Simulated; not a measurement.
YbSe:

```
Yb Se
1.0
     0.00000    2.93350    2.93350
     2.93350    0.00000    2.93350
     2.93350    2.93350    0.00000
Yb Se
1 1
Direct
  0.00000 0.00000 0.00000
  0.50000 0.50000 0.50000
```

Base run:

| Quantity | Value |
| --- | --- |
| Program | unnamed code |
| Functional | r2SCAN |
| Potentials or basis | built-in PAW |
| Cutoff | 500 eV (not typed: the program's choice for these potentials) |
| k mesh | 8 × 8 × 8 |
| Occupations | fermi-dirac, width 0.05 eV |
| Spin | collinear spin, ferromagnetic start |
| Starting moments | [1.0, 0.0] μB |
| Hubbard terms | Yb f U = 2 eV |

Its results: band gap on the k mesh none (metal or under the smearing width); pressure 0.1 GPa; net moment 0.00 μB per cell.

**Question.** The run is repeated on the same cell with these changes: hubbard terms from Yb f U = 2 eV to Yb f U = 1 eV. What comes out?

**Answer.** Band gap on the k mesh none (metal or under the smearing width); pressure -0.5 GPa; net moment 0.00 μB per cell.

Caveats: the magnetic or orbital state may not be the lowest; spin-orbit coupling is left out, which moves the levels of the heavy elements; the PAW data sets come from PBE, with cores solved anew for the run's functional, which leaves a small shift of forces and pressure; the density of states is complete only up to the lowest level of the last band computed; the starting moments weren't kept.

Of two timed runs behind this (inputs of 2 atoms), the shorter needed 9.7 s of wall time and the longer 11 s, on 2 threads of Intel Xeon 6975P-C (Granite Rapids). Launch command: `dft run input.yaml --threads 2 --pin off --max-ram 5632MiB --backend cpu --events-out ev --progress --plain --runs-dir out`. The hosts were shared, and the program was a development build.
